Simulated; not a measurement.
The system is Na2Te.

```xyz
3
Lattice="0.0000 3.6570 3.6570 3.6570 0.0000 3.6570 3.6570 3.6570 0.0000" Properties=species:S:1:pos:R:3 pbc="T T T"
Te    0.0000    0.0000    0.0000
Na    5.4855    5.4855    5.4855
Na    1.8285    1.8285    1.8285
```

Base run:

- Program: an electronic-structure code
- Functional: r2SCAN
- Potentials or basis: all-electron LAPW, scalar-relativistic
- Cutoff: 131 eV (chosen from the basis error)
- Basis error allowed: 0.002 eV/atom
- k mesh: 6 × 6 × 6
- Occupations: fermi-dirac, width 0.05 eV
- Spin: no spin polarisation

Its results: band gap on the k mesh 2.63 eV, direct; pressure -0.3 GPa.

**Question.** The run is repeated on the same cell with these changes: functional from r2SCAN to LDA. What comes out?

**Answer.** Band gap on the k mesh 1.84 eV, direct; pressure -1.6 GPa.

r2SCAN gives the wider gap, since meta-GGAs in the generalised Kohn-Sham scheme recover part of the derivative discontinuity.

Caveats: spin-orbit coupling is left out, which moves the levels of the heavy elements.

Wall time of the runs with 3 atoms in the input: LDA band structure, 4.2 s; r2SCAN band structure, 5.1 s. They ran on 2 threads of Arm Neoverse V1. This isn't a like-for-like benchmark. The hosts were shared, and the program was a development build.
